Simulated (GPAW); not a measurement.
# Al2O3 in GPAW: the effect of volume scale

Al2O3:

```
Al O
1.0
     2.41469    1.39412    4.49226
    -2.41469    1.39412    4.49226
     0.00000   -2.78824    4.49226
Al O
4 6
Direct
  0.69320 0.69320 0.69320
  0.30680 0.30680 0.30680
  0.50000 0.50000 0.50000
  0.00000 0.00000 0.00000
  0.10797 0.39604 0.72036
  0.27964 0.89203 0.60396
  0.60396 0.27964 0.89203
  0.39604 0.72036 0.10797
  0.72036 0.10797 0.39604
  0.89203 0.60396 0.27964
```

Measurements of this composition are mostly on another form, of space group No. 167.

Alike in all runs:

* Program: GPAW 26.7.0
* Task: dielectric tensor
* Functional: PBE
* Potentials or basis: GPAW PAW data sets (gpaw-data 1.2.1)
* Cutoff: 550 eV
* Basis: pw
* k mesh: 6 × 6 × 6
* Occupations: fermi-dirac, width 0.001 eV
* Spin: no spin polarisation

| volume scale | gap on the mesh (eV) | dielectric constant (mean) |
| --- | --- | --- |
| 1.02 | ? | ? |
| 1.04 | 5.61 | 3.02 |
| 1.06 | 5.39 | 3.04 |

Q: What does the run with volume scale 1.02 give?

A: gap on the mesh 5.84 eV; dielectric constant 3.00 mean.

Caveats: the long-wavelength limit can be off by a per cent or two.

A k mesh can miss the band edges.

Timing: 3 timed runs behind this (inputs of 10 atoms) needed 6.7 to 6.9 min of wall time each, on one thread of Arm Neoverse V1. The hosts were shared with other jobs.
